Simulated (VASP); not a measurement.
LaAgSb2:

```xyz
8
Lattice="4.4035 0.0000 0.0000 0.0000 4.4035 0.0000 0.0000 0.0000 11.0668" Properties=species:S:1:pos:R:3 pbc="T T T"
La    0.0000    2.2017    2.9105
La    2.2017    0.0000    8.1563
Ag    0.0000    0.0000    0.0000
Ag    2.2017    2.2017    0.0000
Sb    0.0000    2.2017    9.2221
Sb    2.2017    0.0000    1.8447
Sb    0.0000    0.0000    5.5334
Sb    2.2017    2.2017    5.5334
```

The cell is a database's computed one.

```yaml
Program: VASP 6.6.1
Task: relaxation of cell and atoms
Functional: PBE
Potentials_or_basis: VASP PAW PBE potentials, release 64 (La, Ag, Sb)
Cutoff: 300 eV
k_mesh: 4 × 4 × 2
Occupations: methfessel-paxton, width 0.1 eV
Spin: no spin polarisation
```

At the start: pressure 0.3 GPa; volume 26.82 Å³/atom.

Problem. Where does the relaxation end?

Solution. Over 10 steps the energy falls by 2.7 meV/atom and the volume is 26.76 Å³/atom (-0.2 %); space group P4/nmm (No. 129, to 0.05 Å).

The path:
```tsv
step	energy change (eV)	largest force (eV/Å)	pressure (GPa)	volume (Å³)
1	0.0000	0.2410	0.26	214.59
2	-0.0109	0.1675	-0.29	215.95
3	-0.0120	0.1380	-0.52	216.53
4	-0.0195	0.0947	-0.10	214.74
5	-0.0204	0.0750	0.09	213.93
6	-0.0204	0.0730	0.09	213.85
7	-0.0204	0.0704	0.14	213.70
8	-0.0204	0.0715	0.12	213.80
9	-0.0217	0.0255	0.02	214.00
10	-0.0219	0.0071	-0.02	214.09
```

Final structure:
```
CELL_PARAMETERS angstrom
4.43413 0.00000 0.00000
0.00000 4.43413 0.00000
0.00000 0.00000 10.88857
ATOMIC_POSITIONS crystal
La 0.00000 0.50000 0.26153
La 0.50000 0.00000 0.73847
Ag 0.00000 0.00000 0.00000
Ag 0.50000 0.50000 0.00000
Sb 0.00000 0.50000 0.82890
Sb 0.50000 0.00000 0.17110
Sb 0.00000 0.00000 0.50000
Sb 0.50000 0.50000 0.50000
```

Caveat: the cutoff is under 1.25 times the usual one of these potentials, so pressure, stress and relaxed cells hold a basis-set (Pulay) error.

Time and hardware: the PBE cell relaxation behind this (8 atoms in its input) took 2.4 min of wall time on 2 MPI ranks of Intel Xeon Platinum 8375C (Ice Lake). Launch command: `mpirun -np 2 vasp_std > vasp.out`. The host was shared with other jobs.
